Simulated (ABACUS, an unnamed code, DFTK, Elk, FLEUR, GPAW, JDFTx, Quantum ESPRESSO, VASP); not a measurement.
# NaI: programs and potentials compared

```xyz
2
Lattice="0.0000 3.2364 3.2364 3.2364 0.0000 3.2364 3.2364 3.2364 0.0000" Properties=species:S:1:pos:R:3 pbc="T T T"
I     3.2364    3.2364    3.2364
Na    0.0000    0.0000    0.0000
```

Alike in all runs: task equation of state; functional PBE; k mesh 7 × 7 × 7; occupations fermi-dirac, width 0.05 eV; no spin polarisation; no spin-orbit coupling.

```
                                  program and potentials  plane-wave cutoff (eV)  notes  equilibrium volume (Å³/atom)  bulk modulus (GPa)
                   Elk, all-electron APW+lo, large basis                       -      -                         34.82                15.1
               Quantum ESPRESSO, SSSP 1.3 efficiency PBE                     748      -                         34.88                15.1
                  unnamed, unnamed-code PAW (earlier soft set)                     420      -                         34.79                15.1
ABACUS, PseudoDojo NC SR 0.4.1 PBE standard, plane waves                    1211      -                         34.81                15.1
            DFTK, PseudoDojo SR PBE 0.4.1 standard (PBE)                    1197      -                         34.79                15.2
                   JDFTx, PseudoDojo-SR-PBE-0.5-standard                    1197      -                         34.79                15.1
         unnamed, all-electron LAPW, scalar-relativistic                       -      -                         34.81                15.1
              GPAW, GPAW PAW data sets (gpaw-data 1.2.1)                     800      -                         34.84                15.0
                    VASP, PBE PAW files I, Na_pv, 520 eV                     520      -                         34.84                15.1
                              FLEUR, all-electron, FLAPW                       -      -                         34.82                15.1
```

The equilibrium volume spans 34.79 (DFTK, PseudoDojo SR PBE 0.4.1 standard (PBE)) to 34.88 Å³/atom (Quantum ESPRESSO, SSSP 1.3 efficiency PBE), with all-electron results at 34.81 to 34.82. The bulk modulus spans 15.0 (GPAW, GPAW PAW data sets (gpaw-data 1.2.1)) to 15.2 GPa (DFTK, PseudoDojo SR PBE 0.4.1 standard (PBE)), with all-electron results at 15.1.

Differences between rows come from potentials, basis sets and numerical settings, since the functional is the same but for its coding. Runs on potential files found faulty are left out.

Wall times with 2 atoms in the input: PBE equation of state in the unnamed code (2 runs), 8.9 to 20 s each on one thread. Each time covers all that its run computed. The hosts were shared, so the times are rough. The unnamed code was a development build. Quantum ESPRESSO was version 7.5.
